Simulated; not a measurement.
# Ni3Pt: do energies and stresses tell the same story?

These are results of DFT r2SCAN, scalar-relativistic, plane waves, PAW, not measurements.

Settings: cutoff 500 eV, Γ-centred mesh 12×12×12 on the computed 4-atom cell, Gaussian smearing of 0.10 eV; collinear spin from starting moments 1 1 1 0.4 μB.

Relaxed cell: Pm-3m, a = 3.623 Å, b = 3.623 Å, c = 3.623 Å, α = 90.00°, β = 90.00°, γ = 90.00°, 4 atoms in the primitive cell. Whether it is the stable form of this composition wasn't checked.

Energies at zero smearing and pressures from the stress tensor, at volumes with shape and atoms relaxed:
```tsv
V (Å³/atom)	E − E(first) (meV/atom)	P (GPa)
11.174	0.00	16.28
11.531	-26.09	7.42
11.888	-34.09	0.00
12.244	-26.93	-6.18
12.601	-7.20	-11.30
```

Problem. Check P = −dE/dV between neighbouring volumes, and get the bulk modulus from the pressures alone.

Solution. With 1 eV/Å³ = 160.2 GPa:
| middle V (Å³/atom) | −ΔE/ΔV (GPa) | mean P (GPa) |
| --- | --- | --- |
| 11.353 | 11.720 | 11.850 |
| 11.709 | 3.597 | 3.706 |
| 12.066 | -3.220 | -3.093 |
| 12.422 | -8.863 | -8.740 |

The two differ by 0.13 GPa at most. The mean of two end pressures misses the average over a step by about ΔV² P″/12, up to 0.13 GPa here; with that taken off 0.04 GPa remains. The stress is the derivative of the free energy, not of the energy at zero smearing, and with free energies 0.00 GPa remains. Around V = 11.888 Å³/atom, the two neighbours give B = −V ΔP/ΔV = 11.888 × 13.60 / 0.713 = 226.6 GPa, against B0 = 225.8 GPa from the Birch–Murnaghan fit of the energies.

The state reached may not be the lowest one. Spin-orbit coupling is left out, which matters for the bands of heavy elements.

Only this magnetic start was tried.

Cost: 6 runs of about 29 core-minutes in all, on Arm Neoverse N1 (shared hosts).